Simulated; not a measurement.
**SnSb: biaxial strain in the a-b plane**

The task here is to estimate one member of a computed series from the others.

Program: an electronic-structure code. Level of theory: DFT PBEsol, scalar-relativistic, plane waves, PAW. These are calculated values, not measurements.

## Starting point

It takes space group R-3m (No. 166, trigonal). Conventional cell: a = 4.307 Å, b = 4.307 Å, c = 10.721 Å, α = 90.00°, β = 90.00°, γ = 120.00°. Sn (site symmetry -3m) is surrounded by 6 Sb at 3.06 Å. Sb (site symmetry -3m) has 6 Sn at 3.06 Å as nearest neighbours.

As a file:

```cif
data_structure
_symmetry_space_group_name_H-M 'P 1'
_symmetry_Int_Tables_number 1
_cell_length_a 4.3537
_cell_length_b 4.3537
_cell_length_c 4.3537
_cell_angle_alpha 59.289
_cell_angle_beta 59.289
_cell_angle_gamma 59.289
_cell_volume 57.41
loop_
_atom_site_label
_atom_site_type_symbol
_atom_site_fract_x
_atom_site_fract_y
_atom_site_fract_z
_atom_site_occupancy
Sn1 Sn 0.00000 0.00000 0.00000 1
Sb1 Sb 0.50000 0.50000 0.50000 1
```

Source of the structure: the Crystallography Open Database.

The first run:

(A quick probe on a coarse mesh, which set the mesh and smearing, is not shown.)

input.yaml reads:

```yaml
crystal:
  lattice:
    - [2.153413929, 1.2432741116, 3.5737475825]
    - [-2.153413929, 1.2432741116, 3.5737475825]
    - [0.0, -2.4865482231, 3.5737475825]
  atoms:
    - { symbol: Sn, position: [0.0, 0.0, 0.0] }
    - { symbol: Sb, position: [0.5, 0.5, 0.5] }
basis:
  ecutwfc: 420
kpoints:
  mp_grid: { grid: [12, 12, 12] }
hamiltonian:
  xc: pbesol
scf:
  occupations: { method: gaussian, width: 0.1 }
output:
  forces: true
  stress: true
  eigenvalues: true
relax:
  adjacent_minimum: "off"
  f_tol: 0.005
  max_steps: 80
  cell: { stress_tol: 0.05 }
```

Launch:

```bash
$ dft run input.yaml --threads 1 --pin off --max-ram 1331MiB --backend cpu --events-out ev --progress --plain --runs-dir out
```

Steps of the session up to this table: Relaxing cell and atoms; Zero strain; At -1.5 %; The cell strained by +1.5 %; At -3.0 %; At +3.0 %; Strain -4.5 %.

One table of the session follows, with a row left open; its other results are not shown here.

Lengths are those of the vectors of the cell that was run; stresses in GPa:

| strain (%) | ΔE (meV/atom) | a (Å) | b (Å) | c (Å) |
| --- | --- | --- | --- | --- |
| -4.5 | 20.7 | 4.109 | 4.109 | 11.177 |
| -3.0 | 8.1 | 4.173 | 4.173 | 10.991 |
| -1.5 | ? | ? | ? | ? |
| +0.0 | 0.0 | 4.302 | 4.302 | 10.547 |
| +1.5 | 3.4 | 4.367 | 4.367 | 10.326 |
| +3.0 | 8.0 | 4.431 | 4.431 | 10.071 |

Estimate the missing values for strain (%) = -1.5.

Worked estimate for «ΔE (meV/atom)». A straight line through the neighbours (-3.0, 8.1) and (0.0, 0.0) gives 8.1 + (0.0 − 8.1) × (-1.5 + 3.0) / (0.0 + 3.0) = 4.0; a parabola fitted to 4 rows on both sides gives 1.4.

As computed: ΔE (meV/atom): 1.5; a (Å): 4.238; b (Å): 4.238; c (Å): 10.758. In «ΔE (meV/atom)» the line misses by +2.5 and the parabola by -0.1.

ΔE is over the unstrained cell. Stress in GPa, positive in compression, on the Cartesian axes of the input. 

Limits of these values: The start is a reported cell, which holds thermal expansion that this zero-temperature run lacks.

Wall-clock times with 2 to 6 atoms in the input: PBEsol single point (2 runs), 3.1 to 41 s each; PBEsol cell relaxation (6 runs), 62 s to 3.2 min each. They ran on one thread of Arm Neoverse V1 (where recorded). This isn't a like-for-like benchmark. Some hosts were shared, so the times are rough. The program was a development build.
